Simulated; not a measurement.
# HgPt, one cell by several methods

```
Hg Pt
1.0
     3.01010    0.00000    0.00000
     0.00000    3.01010    0.00000
     0.00000    0.00000    3.87533
Hg Pt
1 1
Cartesian
  0.0000 0.0000 0.0000
  1.5050 1.5050 1.9377
```

Atoms are numbered in the order listed.

The geometry is COD entry 1523215, unchecked; take it as a test cell. The listed cell was then made from it by scaling, straining or moving an atom.

Spin–orbit coupling is left out, though it moves levels of the heavy atoms by tenths of an eV or more.

Levels of theory: DFT, PBEsol, PAW with the program's default frozen-core files, scalar-relativistic; DFT, PBEsol, all-electron LAPW, scalar-relativistic.

For PAW: a Γ-centred 12×12×10 k mesh, Fermi–Dirac smearing of 0.03 eV, cutoff 420 eV, no spin polarisation; the PAW files were made with PBE, and the program remakes their frozen cores for this functional. LAPW targets a basis error of 0.5 meV/atom. The runs share mesh, smearing and spin set-up. Plane-wave (PAW) pressures include the program's estimate of the Pulay term.

Stress and pressure are positive in compression.

The cell's volume is scaled by 1.04.

```csv
quantity,PAW,LAPW
pressure (GPa),-3.86,-3.87
stress xx (GPa),-4.02,-4.03
stress zz (GPa),-3.55,-3.54
```

PAW's pressure differs from the LAPW value by about 0.01 GPa or less.

Run times: of two timed runs behind this (inputs of 2 atoms), the shorter needed 5.8 s of wall time and the longer 51 s, on one thread of Intel Xeon Platinum 8488C (Sapphire Rapids). Launch command: `dft run input.yaml --threads 1 --pin off --max-ram 2048MiB --backend cpu --events-out ev --progress --plain --runs-dir out`. The hosts were shared, and the program was a development build.
